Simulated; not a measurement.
Runs of the program on Cu2O (Cuprite). The structure is cubic, space group Pn-3m (No. 224). Conventional cell: a = 4.260 Å, b = 4.260 Å, c = 4.260 Å, α = 90.00°, β = 90.00°, γ = 90.00°. Cu (site symmetry -3m) has 2 O at 1.84 Å as nearest neighbours. O (site symmetry -43m) is surrounded by 4 Cu at 1.84 Å.

| task | level | U | cell | cutoff (eV) | points for each segment of the path | hubbard projectors | double counting | gap on the mesh (eV) | pressure (GPa) |
| --- | --- | --- | --- | --- | --- | --- | --- | --- | --- |
| band structure | LDA | - | as given | 420 | 14 | - | - | (a) | -8.4 |
| band structure | PBEsol+U | Cu d U = 3 eV | as given | 420 | 14 | ortho-atomic (the default) | fll (the default) | 0.70 | -1.4 |
| band structure | r2SCAN | - | as given | 500 | 14 | - | - | 0.77 | (b) |
| relaxation of cell and atoms | SVWN5 | - | relaxed | 420 | - | - | - | 0.71 | 0.0 |

Alike in all rows: potentials or basis built-in PAW; no spin polarisation; k mesh 6 × 6 × 6; smearing fermi-dirac 0.05 eV.

Problem. Estimate the missing entries.

Solution. (a) 0.54; (b) -1.2.

Caveats: the PAW data sets come from PBE, with cores solved anew for the run's functional, which leaves a small shift of forces and pressure; the plane-wave basis is chosen anew once the cell has moved, so the energies of steps on either side of that aren't comparable (some runs).

A k mesh can miss the band edges.

Runs at the PBE level aren't shown here.

Wall time of the runs with 6 atoms in the input: PBEsol+U band structure, 7.7 s; LDA band structure, 9.3 s; r2SCAN band structure, 12 s; SVWN5 cell relaxation, 12 s. They ran on 2 threads of Arm Neoverse V2. Launch command: `dft run input.yaml --threads 2 --pin off --max-ram 5120MiB --backend cpu --events-out ev --progress --plain --runs-dir out`. Each time covers all that its run computed. The hosts were shared, and the program was a development build.
